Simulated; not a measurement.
# SiO2: substituted relatives

The task here is to estimate one member of a computed series from the others.

Method: DFT LDA, scalar-relativistic, plane waves, PAW.

1 further run of the same task is left out (set aside as unsound or not needed). Runs told in other sessions of the task aren't counted.

## The structure to begin with

It takes space group Imma (No. 74, orthorhombic). The conventional cell has a = 5.230 Å, b = 9.476 Å, c = 8.873 Å, α = 90.00°, β = 90.00°, γ = 90.00°. Si (site symmetry m) is surrounded by 4 O at 1.59 to 1.61 Å. Around O (site symmetry mm2) lie 2 Si at 1.61 Å. Around O (site symmetry 2) lie 2 Si at 1.60 Å. O (site symmetry 2/m) has 2 Si at 1.59 Å in its first shell of neighbours.

Coordinates:

```cif
data_structure
_symmetry_space_group_name_H-M 'Imma'
_symmetry_Int_Tables_number 74
_cell_length_a 5.2301
_cell_length_b 9.4757
_cell_length_c 8.8734
_cell_angle_alpha 90.000
_cell_angle_beta 90.000
_cell_angle_gamma 90.000
_cell_volume 439.76
loop_
_atom_site_label
_atom_site_type_symbol
_atom_site_symmetry_multiplicity
_atom_site_Wyckoff_symbol
_atom_site_fract_x
_atom_site_fract_y
_atom_site_fract_z
_atom_site_occupancy
Si1 Si 8 h 0.00000 0.08345 0.84410 1
O1 O 4 e 0.50000 0.75000 0.37784 1
O2 O 8 g 0.75000 0.04029 0.75000 1
O3 O 4 a 0.00000 0.00000 0.00000 1
```

It goes back to an entry of the Materials Project, which need not be the stable form.

This cell was relaxed beforehand with the same method: volume 18.32 Å³/atom, gap on the mesh 5.43 eV.

Set-up of the first run:

File input.yaml:

```yaml
crystal:
  lattice:
    - [-2.5887150389, 4.6901350701, 4.3919904202]
    - [2.5887150389, -4.6901350701, 4.3919904202]
    - [2.5887150389, 4.6901350701, -4.3919904202]
  atoms:
    - { symbol: P, position: [0.9275554307, 0.8441015156, 0.0834539151] }
    - { symbol: P, position: [0.7393523996, 0.1558984844, 0.5834539151] }
    - { symbol: P, position: [0.0724445693, 0.1558984844, 0.9165460849] }
    - { symbol: P, position: [0.2606476004, 0.8441015156, 0.4165460849] }
    - { symbol: O, position: [0.1278353151, 0.8778353151, 0.25] }
    - { symbol: O, position: [0.8721646849, 0.1221646849, 0.75] }
    - { symbol: O, position: [0.7902924887, 0.5, 0.7902924887] }
    - { symbol: O, position: [0.2097075113, 0.0, 0.7097075113] }
    - { symbol: O, position: [0.2097075113, 0.5, 0.2097075113] }
    - { symbol: O, position: [0.7902924887, 0.0, 0.2902924887] }
    - { symbol: O, position: [0.0, 0.0, 0.0] }
    - { symbol: O, position: [0.5, 0.0, 0.5] }
basis:
  ecutwfc: 420
kpoints:
  mp_grid: { grid: [4, 4, 4] }
hamiltonian:
  xc: lda
scf:
  occupations: { method: gaussian, width: 0.1 }
output:
  forces: true
  stress: true
  eigenvalues: true
```

On the command line:

```
> dft run input.yaml --threads 2 --pin off --max-ram 5120MiB --backend cpu --events-out ev --progress --plain --runs-dir out
```

Steps of the session up to this table: A first look at the start (PO2); Rough relaxation on the coarse mesh (PO2); Full relaxation (PO2); Relaxation repeated from the new cell (PO2).

One of the session's tables, all rows but one given; the rest of the session is left out.

It belongs to the step «The crystals compared». Lengths are those of the vectors of the cell that was run:

```
           swap  volume (Å³/atom)  a (Å)  b (Å)  c (Å)  ΔH_f (eV/atom)
           none             18.32  6.998  6.998  6.998          -3.098
O → Se, Si → Sn             46.09  9.423  9.423  9.423           0.126
         Si → C                 ?      ?      ?      ?               ?
         Si → P             13.94  6.029  6.029  6.029          -1.676
```

Q: Estimate the row for Si → C from the others.

The run gave: volume (Å³/atom): 10.79; a (Å): 5.868; b (Å): 5.868; c (Å): 5.868; ΔH_f (eV/atom): -0.881. In the column «volume (Å³/atom)» it is the lowest.

Lengths are those of the computed cell. Rows of earlier swaps come from the sessions before.

Caveats from the session: The final runs have no spin polarisation, so a magnetic state may lie lower.

Timing: 8 of the runs behind this (inputs of 12 atoms) took 5.7 s to 6.4 min of wall time each (median 85 s), on 2 threads of Arm Neoverse V2. For example: LDA single point, 5.7 s; LDA cell relaxation (6 runs), 30 s to 6.4 min each. This isn't a like-for-like benchmark. The hosts were shared with other jobs. The program was a development build.
